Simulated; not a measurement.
**Single run: BAsO$_{4}$**

The input file (plane waves):

```yaml
crystal:
  lattice:
    - [0.0, 4.49793, 0.0]
    - [4.49793, 0.0, 0.0]
    - [2.248965, 2.248965, -3.428436]
  atoms:
    - { symbol: As, position: [0.0, 0.0, 0.0] }
    - { symbol: B, position: [0.75, 0.25, 0.5] }
    - { symbol: O, position: [0.4, 0.3, 0.72] }
    - { symbol: O, position: [0.7, 0.12, 0.28] }
    - { symbol: O, position: [0.88, 0.98, 0.72] }
    - { symbol: O, position: [0.02, 0.6, 0.28] }
  symmetry: { tolerance: 0.0003 }
kpoints:
  mp_grid: { grid: [5, 5, 5], shift: [0, 0, 0] }
magnetization:
  spin_polarized: false
scf:
  occupations: { method: fermi_dirac }
  max_iter: 50
hamiltonian:
  pseudopotentials: { kind: paw }
  x: pbe
basis:
  ecutwfc: 420
output:
  forces: true
  stress: true
  eigenvalues: true
```

The command:

```bash
dft run input.yaml --threads 1 --pin off --max-ram 2560MiB --backend cpu --events-out ev --progress --plain --runs-dir out
```

Origin of the cell: a database entry, scaled a little.

Output:

```
Error: YAML parse error: error: line 23 column 3: unknown field `x`, expected one of xc, dispersion, noncollinear_xc, pseudopotentials, hubbard, deformation_potential_offset, integrals
  --> <input>:23:3
   |
21 | hamiltonian:
22 |   pseudopotentials: { kind: paw }
23 |   x: pbe
   |   ^ unknown field `x`, expected one of xc, dispersion, noncollinear_xc, pseudopotentials, hubbard, deformation_potential_offset, integrals
24 | basis:
25 |   ecutwfc: 420
   |
```

Task: Why did it fail?

Result: It holds a misspelt key: `hamiltonian.xc` typed as x. The input was rejected before any iteration.

Cost: the run behind this (6 atoms in its input) lasted 0.01 s of wall time on one thread of Intel Xeon Platinum 8488C (Sapphire Rapids). The host was shared, and the program was a development build.
